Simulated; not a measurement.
Crystal: Fe.

```
CELL_PARAMETERS angstrom
-1.44300 1.44300 1.44300
1.44300 -1.44300 1.44300
1.44300 1.44300 -1.44300
ATOMIC_POSITIONS crystal
Fe 0.00000 0.00000 0.00000
```

Base run:

* Program: an electronic-structure code
* Functional: PBEsol
* Potentials or basis: built-in PAW
* Cutoff: 420 eV (not typed: the program's choice for these potentials)
* k mesh: 11 × 11 × 11
* Occupations: fermi-dirac, width 0.05 eV
* Spin: collinear spin, ferromagnetic start
* Starting moments: [1.5] μB
* Fixed moment: 1.5 μB

Its results: pressure -28.1 GPa; site moments Fe +1.56 μB.

Task: After a change of settings the same cell gave: pressure 0.9 GPa; site moments Fe +2.95 μB. Which change was it?
A. fixed moment from 1.5 μB to 3 μB; moments at the start from [1.5] to [3.0]
B. fixed moment from 1.5 μB to 4.5 μB; moments at the start from [1.5] to [4.5]
C. fixed moment from 1.5 μB to 3.8 μB; moments at the start from [1.5] to [3.8]
D. fixed moment from 1.5 μB to 6 μB; moments at the start from [1.5] to [6.0]

Result: A.

Caveats: the total moment is fixed, so each spin has its own Fermi level; the PAW data sets come from PBE, with cores solved anew for the run's functional, which leaves a small shift of forces and pressure; the thresholds are loose for stress; the pressure on the cell as given is tens of GPa (some runs).

Timing: 7 timed runs behind this (PBEsol single point) needed 0.96 to 1.4 s of wall time each (median 1 s), on 2 threads of Arm Neoverse V1. Launch command: `dft run input.yaml --threads 2 --pin off --max-ram 5632MiB --backend cpu --events-out ev --progress --plain --runs-dir out`. The hosts were shared, so the times are rough. The program was a development build.
